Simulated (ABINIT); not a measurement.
Write the native input for ABINIT 10.8.3 (patched build) that does the following.

- Task: band structure
- Functional: PBE
- Potentials or basis: SG15 NC PBE v1.2
- Cutoff: 1143 eV
- k mesh: 8 × 8 × 8
- Occupations: fermi-dirac, width 0.05 eV
- Spin: no spin polarisation

BaF2 (Frankdicksonite):

```xyz
3
Lattice="0.0000 3.1000 3.1000 3.1000 0.0000 3.1000 3.1000 3.1000 0.0000" Properties=species:S:1:pos:R:3 pbc="T T T"
Ba    0.0000    0.0000    0.0000
F     4.6501    4.6501    4.6501
F     1.5500    1.5500    1.5500
```

These files were run (other wordings do the same):

run.abi

```
# Datasets: ground state, then fixed potential
ndtset 2

# Pseudopotentials
pp_dirpath "./"
pseudos "Ba_ONCV_PBE-1.2.upf, F_ONCV_PBE-1.2.upf"

# Structure
acell 3*1.0 Angstrom
rprim
     0.0000000000     3.1000500000     3.1000500000
     3.1000500000     0.0000000000     3.1000500000
     3.1000500000     3.1000500000     0.0000000000
ntypat 2
znucl 56 9
natom 3
typat 1 2 2
xred
     0.0000000000     0.0000000000     0.0000000000
     0.7500000000     0.7500000000     0.7500000000
     0.2500000000     0.2500000000     0.2500000000

# Plane-wave basis
ecut 1142.878222 eV

# Exchange and correlation
ixc 11

# Bands and occupations
occopt 3
tsmear 0.00183747

# SCF cycle
nstep 100

# Output
iomode 3
prtwf 0
prteig 0
prtebands 0
enunit 1
prtden1 1

# Dataset 1
kptopt1 1
ngkpt1 8 8 8
nshiftk1 1
shiftk1 0.0 0.0 0.0
nband1 16
tolvrs1 1.0e-10

# Dataset 2: bands along G-X-W-K-G-L-U-W-L-K
iscf2 -2
getden2 1
nband2 22
nbdbuf2 4
tolwfr2 1.0e-11
kptopt2 -9
ndivsm2 6
prteig2 1
kptbounds2
     0.0000000000     0.0000000000     0.0000000000
     0.5000000000     0.0000000000     0.5000000000
     0.5000000000     0.2500000000     0.7500000000
     0.3750000000     0.3750000000     0.7500000000
     0.0000000000     0.0000000000     0.0000000000
     0.5000000000     0.5000000000     0.5000000000
     0.6250000000     0.2500000000     0.6250000000
     0.5000000000     0.2500000000     0.7500000000
     0.5000000000     0.5000000000     0.5000000000
     0.3750000000     0.3750000000     0.7500000000
```

Potentials or basis: SG15 NC PBE v1.2.

Run with:

```sh
$ abinit run.abi > log 2>&1
```

Results of the run:

The pressure is 1.1 GPa and the band gap on the k mesh is 6.86 eV, indirect (least direct gap 6.95 eV). The band gap along the path is 6.85 eV, indirect (least direct gap 6.95 eV) and the valence electrons inside the program's atomic spheres are Ba 5.28; F 7.03.

Caveat: spin-orbit coupling is left out, which moves the levels of the heavy elements.

Run time: 13 min on 1 thread of Arm Neoverse V2, on a shared host, peak memory 0.26 GiB.
